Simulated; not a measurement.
**CaCo2As2: computed properties**

These are results of DFT PBE, scalar-relativistic, plane waves, PAW, not measurements.

Settings: cutoff 420 eV, Γ-centred mesh 12×12×12 on the computed 5-atom cell, Gaussian smearing of 0.10 eV; collinear spin from starting moments 0 0.73 0.73 0 0 μB.

The structure is relaxed at this level of theory with its symmetry kept. Whether it is the stable form of this composition wasn't checked.

```xyz
5
Lattice="-2.0075 2.0075 5.1283 2.0075 -2.0075 5.1283 2.0075 2.0075 -5.1283" Properties=species:S:1:pos:R:3 pbc="T T T"
Ca    0.0000    0.0000    0.0000
Co    0.0000    2.0075    2.5642
Co    2.0075    0.0000    2.5642
As    0.0000    0.0000    3.7435
As    0.0000    0.0000    6.5132
```

Problem. Formation energy from the elements' standard states (uncorrected)?

Solution. -0.600 eV/atom.

Problem. Density of states at the Fermi level?

Solution. 2.75 states/eV per cell.

Problem. Löwdin character within 0.5 eV of the Fermi level?

Solution. Co 3d 63 %, As 4p 22 %, unprojected 10 %.

Problem. Bader charges (e)?

Solution. Ca (1 in the cell) 1.36, Co (2 in the cell) -0.03, As (2 in the cell) -0.65.

Problem. Total moment?

Solution. 1.34 μB per cell.

Problem. Site moments (μB; atoms counted from 1 over the whole cell)?

Solution. Co (atom 2) 0.66, Co (atom 3) 0.66.

Only this magnetic start was tried.

Time and hardware: 4 timed runs behind this took 4 s to 3.1 min of wall time each, on 1 to 2 threads of Arm Neoverse V1 (where recorded). Launch command of the longest: `dft run input.yaml --threads 2 --pin off --max-ram 5120MiB --backend cpu --events-out ev --progress --plain --runs-dir out`. Some hosts were shared, so the times are rough. The program was a development build.
